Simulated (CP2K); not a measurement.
Runs of CP2K 2026.2 on CaGe2. Symmetry: R-3m, No. 166, trigonal system. Conventional cell: a = 3.975 Å, b = 3.975 Å, c = 15.743 Å, α = 90.00°, β = 90.00°, γ = 120.00°. Ge (site symmetry 3m) is surrounded by 3 Ge at 2.54 Å. Around Ca (site symmetry -3m) lie 8 Ge at 3.09 to 3.17 Å. The cell comes from a database or a generator and needn't be the stable form of this composition.

```csv
potentials or basis,ADDED_MOS,gap on the mesh (eV),pressure (GPa),largest force (eV/Å)
"POTENTIAL_UZH Ge GTH-PBE-q4, Ca GTH-PBE-q10; DZVP-MOLOPT-PBE-GTH basis",[12],none,(c),0.19
"POTENTIAL_UZH Ge GTH-PBE-q4, Ca GTH-PBE-q10; ccGRB-D basis",[12],none,6.7,0.16
"GTH_POTENTIALS Ge GTH-PBE-q4, Ca GTH-PBE-q10; TZVP-MOLOPT-SR-GTH basis",[12],none,1.8,0.23
"GTH_POTENTIALS Ge GTH-PBE-q4, Ca GTH-PBE-q10; SZV-MOLOPT-SR-GTH basis",[4],none,4.9,(a)
"GTH_POTENTIALS Ge GTH-PBE-q4, Ca GTH-PBE-q10; DZVP-MOLOPT-SR-GTH basis",[12],none,2.4,(b)
"POTENTIAL_UZH Ge GTH-PBE-q4, Ca GTH-PBE-q10; TZVP-MOLOPT-PBE-GTH basis",[12],none,1.8,0.23
"POTENTIAL_UZH Ge GTH-PBE-q4, Ca GTH-PBE-q10; TZV2P-MOLOPT-PBE-GTH basis",[12],none,1.7,0.24
```

Alike in all rows: task atomic charges; level PBE; no spin polarisation; cell as given; k mesh 8 × 8 × 8; smearing fermi-dirac 0.05 eV.

Fill in the values left out.

(a) 0.08; (b) 0.20; (c) 2.1.

Caveats: the basis of atomic orbitals isn't converged, which shifts pressures, moduli and gaps; a minimal basis gives rough bond lengths, pressures and levels (some runs).

A k mesh can miss the band edges, and the runs leave out spin-orbit coupling on Ge.

A gap of «none» marks a metal or a gap under the smearing width.

Cost: 7 timed runs behind this (inputs of 3 atoms) took 16 to 66 s of wall time each (median 27 s), on one thread of Arm Neoverse V2. Launch command: `OMP_NUM_THREADS=1 cp2k.psmp -i cage2_charges.inp -o cage2_charges.out`. The hosts were shared with other jobs, which can slow a run.
